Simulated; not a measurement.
A (001) slab of relaxed bulk ZrS (Fm-3m, 17.87 Å³/atom, gap on the mesh 0.00 eV), 3 planes in a 3×1 cell with the lowest 1 held; added atoms sit on lattice sites of the next plane. A dipole correction is on. The surface energy is the mean of the held and the free face; step energies are per length and the mean of the stripe's two steps, which run along the cube edge; step and island energies count from the flat slab and bulk atoms.

Computed with an electronic-structure code, DFT PBE, scalar-relativistic, plane waves, PAW.

Cutoff 420 eV; k points 3×8×1 on the computed 40-atom cell (Γ-centred); Gaussian smearing, width 0.10 eV; no spin polarisation.

Start (stripe of 4 atoms):

```xyz
40
Lattice="15.6856 0.0000 0.0000 0.0000 5.2285 0.0000 0.0000 0.0000 19.8428" Properties=species:S:1:pos:R:3 pbc="T T T"
Zr    0.0000    0.0000    1.5000
S     2.6143    0.0000    1.5000
Zr    0.0000    2.6143    4.1143
S     2.6143    2.6143    4.1143
Zr    2.6143    0.0000    4.1143
S     0.0000    0.0000    4.1143
Zr    2.6143    2.6143    1.5000
S     0.0000    2.6143    1.5000
Zr    5.2285    0.0000    1.5000
S     7.8428    0.0000    1.5000
Zr    5.2285    2.6143    4.1143
S     7.8428    2.6143    4.1143
Zr    7.8428    0.0000    4.1143
S     5.2285    0.0000    4.1143
Zr    7.8428    2.6143    1.5000
S     5.2285    2.6143    1.5000
Zr   10.4570    0.0000    1.5000
S    13.0713    0.0000    1.5000
Zr   10.4570    2.6143    4.1143
S    13.0713    2.6143    4.1143
Zr   13.0713    0.0000    4.1143
S    10.4570    0.0000    4.1143
Zr   13.0713    2.6143    1.5000
S    10.4570    2.6143    1.5000
Zr    0.0000    0.0000    6.7285
S     2.6143    0.0000    6.7285
Zr    2.6143    2.6143    6.7285
S     0.0000    2.6143    6.7285
Zr    5.2285    0.0000    6.7285
S     7.8428    0.0000    6.7285
Zr    7.8428    2.6143    6.7285
S     5.2285    2.6143    6.7285
Zr   10.4570    0.0000    6.7285
S    13.0713    0.0000    6.7285
Zr   13.0713    2.6143    6.7285
S    10.4570    2.6143    6.7285
Zr    0.0000    2.6143    9.3428
S     2.6143    2.6143    9.3428
Zr    2.6143    0.0000    9.3428
S     0.0000    0.0000    9.3428
```

Task: Give the relaxed structure and its energy.

Result: The free energy falls by 80 meV/atom.

| Item | Value |
| --- | --- |
| step energy (meV/Å) | 53 |
| gap on the mesh (eV) | 0 |

Relaxed structure:
```yaml
crystal:
  lattice:
    - [15.68556, 0.00000, 0.00000]
    - [0.00000, 5.22852, 0.00000]
    - [0.00000, 0.00000, 19.84278]
  atoms:
    - { symbol: Zr, position: [0.00000, 0.00000, 0.07559] }
    - { symbol: S, position: [0.16667, 0.00000, 0.07559] }
    - { symbol: Zr, position: [0.01377, 0.50000, 0.20319] }
    - { symbol: S, position: [0.17940, 0.50000, 0.20651] }
    - { symbol: Zr, position: [0.15290, 0.00000, 0.20319] }
    - { symbol: S, position: [0.98726, 0.00000, 0.20651] }
    - { symbol: Zr, position: [0.16667, 0.50000, 0.07559] }
    - { symbol: S, position: [0.00000, 0.50000, 0.07559] }
    - { symbol: Zr, position: [0.33333, 0.00000, 0.07559] }
    - { symbol: S, position: [0.50000, 0.00000, 0.07559] }
    - { symbol: Zr, position: [0.34830, 0.50000, 0.20524] }
    - { symbol: S, position: [0.51404, 0.50000, 0.19973] }
    - { symbol: Zr, position: [0.48929, 0.00000, 0.20693] }
    - { symbol: S, position: [0.32189, 0.00000, 0.19942] }
    - { symbol: Zr, position: [0.50000, 0.50000, 0.07559] }
    - { symbol: S, position: [0.33333, 0.50000, 0.07559] }
    - { symbol: Zr, position: [0.66667, 0.00000, 0.07559] }
    - { symbol: S, position: [0.83333, 0.00000, 0.07559] }
    - { symbol: Zr, position: [0.67738, 0.50000, 0.20693] }
    - { symbol: S, position: [0.84478, 0.50000, 0.19942] }
    - { symbol: Zr, position: [0.81837, 0.00000, 0.20524] }
    - { symbol: S, position: [0.65262, 0.00000, 0.19973] }
    - { symbol: Zr, position: [0.83333, 0.50000, 0.07559] }
    - { symbol: S, position: [0.66667, 0.50000, 0.07559] }
    - { symbol: Zr, position: [0.01179, 0.00000, 0.34186] }
    - { symbol: S, position: [0.17945, 0.00000, 0.33553] }
    - { symbol: Zr, position: [0.15487, 0.50000, 0.34186] }
    - { symbol: S, position: [0.98722, 0.50000, 0.33553] }
    - { symbol: Zr, position: [0.34809, 0.00000, 0.32034] }
    - { symbol: S, position: [0.50649, 0.00000, 0.35136] }
    - { symbol: Zr, position: [0.49709, 0.50000, 0.32119] }
    - { symbol: S, position: [0.33246, 0.50000, 0.34372] }
    - { symbol: Zr, position: [0.66958, 0.00000, 0.32119] }
    - { symbol: S, position: [0.83420, 0.00000, 0.34372] }
    - { symbol: Zr, position: [0.81857, 0.50000, 0.32034] }
    - { symbol: S, position: [0.66018, 0.50000, 0.35136] }
    - { symbol: Zr, position: [0.01778, 0.50000, 0.45779] }
    - { symbol: S, position: [0.17699, 0.50000, 0.47528] }
    - { symbol: Zr, position: [0.14888, 0.00000, 0.45779] }
    - { symbol: S, position: [0.98968, 0.00000, 0.47528] }
```

Small energy differences in metals hang on the k mesh (about 10 mJ/m² or 1 to 2 meV/atom on the mesh of the relaxation).

The run took 14 min on 4 threads of Intel(R) Xeon(R) 6975P-C (Granite Rapids) (shared host), peak memory 7.2 GiB.